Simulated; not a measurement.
A plane-wave DFT run (scalar-relativistic PAW potentials unless the input names others): input and command.

```yaml
crystal:
  lattice:
    - [-2.9553488041, 2.9553488041, 5.1019051804]
    - [2.9553488041, -2.9553488041, 5.1019051804]
    - [2.9553488041, 2.9553488041, -5.1019051804]
  atoms:
    - { symbol: Zn, position: [0.0, 0.0, 0.0] }
    - { symbol: Zn, position: [0.75, 0.25, 0.5] }
    - { symbol: Cl, position: [0.375, 0.3379660761, 0.4629660761] }
    - { symbol: Cl, position: [0.6620339239, 0.125, 0.0370339239] }
    - { symbol: Cl, position: [0.875, 0.9120339239, 0.5370339239] }
    - { symbol: Cl, position: [0.0879660761, 0.625, -0.0370339239] }
basis:
  ecutwfc: 420
kpoints:
  mp_grid: { grid: [6, 6, 6] }
hamiltonian:
  xc: pbe
scf:
  occupations: { method: gaussian, width: 0.02 }
  initial_density: { chi_scale: 0.3 }
output:
  forces: true
  eigenvalues: true
  stress: true
relax:
  adjacent_minimum: "off"
  f_tol: 0.01
  max_steps: 30
  cell: { stress_tol: 0.1, fix: [volume] }
```

```bash
dft run input.yaml --threads 1 --pin off --max-ram 2560MiB --backend cpu --events-out ev --progress --plain --runs-dir out
```

Abridged log:
```
Basis set: ecut = 420 eV, 3441 PW (Γ), exchange–correlation on 90×90×90 points (8 copies of the dense FFT grid, shifted against one another)
Bands: 32, of which v1, the nominal top of the filled ones, is band 26 counted from 1 (25 counted from 0)
Symmetry: 8 space group operations
k-points: 30 of 216 (time reversal used)
SCF iter   1: F=—  HF=-10997.472547 eV  |F-HF|=—  |Δ(HF+E_count)|=         —  Δρ=1.85e-1  dr2=9.05e1  ethr=3.10e-3  ⟨swp⟩=8.8  Hψ=5494  notcnv=0
SCF iter   2: F=—  HF=-10967.291692 eV  |F-HF|=—  |Δ(HF+E_count)|=    3.02e1  Δρ=3.41e-2  dr2=4.26e0  ethr=3.10e-3  ⟨swp⟩=4.0  Hψ=3039  notcnv=0  defer=47
SCF iter   3: F=—  HF=-10963.657980 eV  |F-HF|=—  |Δ(HF+E_count)|=    3.63e0  Δρ=2.90e-2  dr2=1.95e0  ethr=3.10e-3  ⟨swp⟩=2.5  Hψ=2014  notcnv=0  defer=47
SCF iter   4: F=—  HF=-10962.920735 eV  |F-HF|=—  |Δ(HF+E_count)|=   7.37e-1  Δρ=1.09e-2  dr2=1.21e-1  ethr=3.10e-3  ⟨swp⟩=3.1  Hψ=2050  notcnv=0  defer=47
SCF iter   5: F=—  HF=-10962.971261 eV  |F-HF|=—  |Δ(HF+E_count)|=   5.05e-2  Δρ=3.37e-3  dr2=2.44e-2  ethr=2.33e-4  ⟨swp⟩=2.0  Hψ=1993  notcnv=0  defer=47
SCF iter   6: F=—  HF=-10962.988847 eV  |F-HF|=—  |Δ(HF+E_count)|=   1.76e-2  Δρ=1.17e-3  dr2=2.83e-3  ethr=4.69e-5  ⟨swp⟩=2.5  Hψ=1730  notcnv=0  defer=47
SCF iter   7: F=—  HF=-10962.990281 eV  |F-HF|=—  |Δ(HF+E_count)|=   1.43e-3  Δρ=1.48e-4  dr2=1.31e-4  ethr=5.43e-6  ⟨swp⟩=3.0  Hψ=1826  notcnv=0  defer=47
SCF iter   8: F=—  HF=-10962.990347 eV  |F-HF|=—  |Δ(HF+E_count)|=   6.59e-5  Δρ=6.42e-5  dr2=4.39e-6  ethr=2.52e-7  ⟨swp⟩=2.1  Hψ=1416  notcnv=0  defer=47
   ...
SCF iter   6: F=—  HF=-10963.005609 eV  |F-HF|=—  |Δ(HF+E_count)|=   7.85e-8  Δρ=1.80e-6  dr2=7.59e-9  ethr=1.69e-10  ⟨swp⟩=2.0  Hψ=1313  notcnv=0
SCF iter   7: F=—  HF=-10963.005609 eV  |F-HF|=—  |Δ(HF+E_count)|=   9.16e-9  Δρ=4.97e-7  dr2=5.08e-10  ethr=1.46e-11  ⟨swp⟩=2.8  Hψ=1768  notcnv=0
SCF iter   8: F=-10963.005609 eV  HF=-10963.005609 eV  |F-HF|=3.64e-11  |Δ(HF+E_count)|=  9.62e-10  Δρ=1.33e-7  dr2=2.30e-11  ethr=1.00e-12  ⟨swp⟩=5.0  Hψ=3733  notcnv=0
SCF 5 converged in 8 iterations: F = -10963.005609 eV  dr2 = 2.30e-11
relax step   5: F+E_penalty+E_count = -10963.00560942 eV  Δ(F+E_penalty+E_count) = -5.262e-4 eV  max|allowed force component| = 1.335e-3 eV/Å  Δτ_max = 0.0020 Å  P = -0.111 GPa  Ω = 178.242 Å³  energy of the carried Pulay correction = +1.189e-17 eV  fix = [volume]  reactions: volume -0.111 GPa (8 SCF iters, accepted)
Initial wavefunctions: pseudopotential atomic-orbital guess (no wavefunctions were taken with the density)
SCF iter   1: F=—  HF=-10963.003437 eV  |F-HF|=—  |Δ(HF+E_count)|=         —  Δρ=1.27e-4  dr2=7.35e-7  ethr=2.31e-7  ⟨swp⟩=3.0  Hψ=7590  notcnv=0
SCF iter   2: F=—  HF=-10963.005083 eV  |F-HF|=—  |Δ(HF+E_count)|=   1.65e-3  Δρ=6.43e-5  dr2=1.84e-7  ethr=1.41e-9  ⟨swp⟩=2.0  Hψ=1740  notcnv=0
SCF iter   3: F=—  HF=-10963.005629 eV  |F-HF|=—  |Δ(HF+E_count)|=   5.45e-4  Δρ=4.44e-6  dr2=7.02e-9  ethr=3.54e-10  ⟨swp⟩=2.0  Hψ=1740  notcnv=0
SCF iter   4: F=—  HF=-10963.005630 eV  |F-HF|=—  |Δ(HF+E_count)|=   1.50e-6  Δρ=1.29e-6  dr2=1.60e-9  ethr=1.35e-11  ⟨swp⟩=2.0  Hψ=1620  notcnv=0
SCF iter   5: F=-10963.005630 eV  HF=-10963.005630 eV  |F-HF|=9.06e-9  |Δ(HF+E_count)|=   6.13e-8  Δρ=3.91e-7  dr2=2.26e-10  ethr=1.00e-12  ⟨swp⟩=3.0  Hψ=3892  notcnv=0
SCF 6 converged in 5 iterations: F = -10963.005630 eV  dr2 = 2.26e-10
SCF converged after 5 iterations
Free energy (F): -10963.005630 eV
Harris-Foulkes:  -10963.005630 eV  (|F-HF|=9.06e-9)
Internal energy: -10963.005630 eV  (E = F + TS)
E sigma→0 (E₀):  -10963.005630 eV
Fermi energy:    1.944182 eV
--- Forces (eV/Å), atoms counted from 1 ---
  atom   1  Zn     0.00000000     0.00000000     0.00000000
  atom   2  Zn     0.00000000     0.00000000     0.00000000
  atom   3  Cl    -0.00134339     0.00000000     0.00000000
  atom   4  Cl     0.00000000     0.00134339     0.00000000
  atom   5  Cl     0.00134339     0.00000000     0.00000000
  atom   6  Cl     0.00000000    -0.00134339     0.00000000
--- Stress (GPa, compression-positive) ---
       -0.109162       0.000000       0.000000
        0.000000      -0.109162       0.000000
        0.000000       0.000000      -0.112060
  P = ⅓ Tr σ = -0.1101 GPa (-1.101 kbar)
--- Relaxed structure (5 steps of the walk, 5 accepted, 1 SCFs on fresh bases) ---
  F+E_penalty+E_count = -10963.00563026 eV   max|allowed force component| = 1.343e-3 eV/Å   (the final SCF, on the basis selected at the relaxed cell)
  cell:  # Å, volume = 178.2419 Å³
    - [-2.98373113, 2.98373113, 5.00530449]
    - [2.98373113, -2.98373113, 5.00530449]
    - [2.98373113, 2.98373113, -5.00530449]
  atoms:
    - { symbol: Zn, position: [0.0, 0.0, 0.0] }
    - { symbol: Zn, position: [0.75000000, 0.25, 0.50000000] }
    - { symbol: Cl, position: [0.37500000, 0.33063646, 0.45563646] }
    - { symbol: Cl, position: [0.66936353, 0.12500000, 0.04436353] }
    - { symbol: Cl, position: [0.87500000, 0.91936353, 0.54436353] }
    - { symbol: Cl, position: [0.08063646, 0.62500000, -0.04436353] }
```

Apart from outputs and empty bands, the input differs from a reference run on usual settings in scf.initial_density.chi_scale: not typed → 0.3. The reference, at the same start, ended its own course with pressure -0.10 GPa, largest force 0.000 eV/Å, gap on the mesh 4.11 eV. This run converged in 41 SCF iterations over all its steps (reference: 36) with an energy at zero smearing within 0.01 meV/atom of the reference's, pressure -0.11 GPa, largest force 0.001 eV/Å, gap on the mesh 4.11 eV.

Timing: of two timed runs behind this (inputs of 6 atoms), the shorter needed 2.4 min of wall time and the longer 2.5 min, on one thread (processor not recorded). For example: PBE fixed-volume relaxation, 2.4 min. The program was a development build.
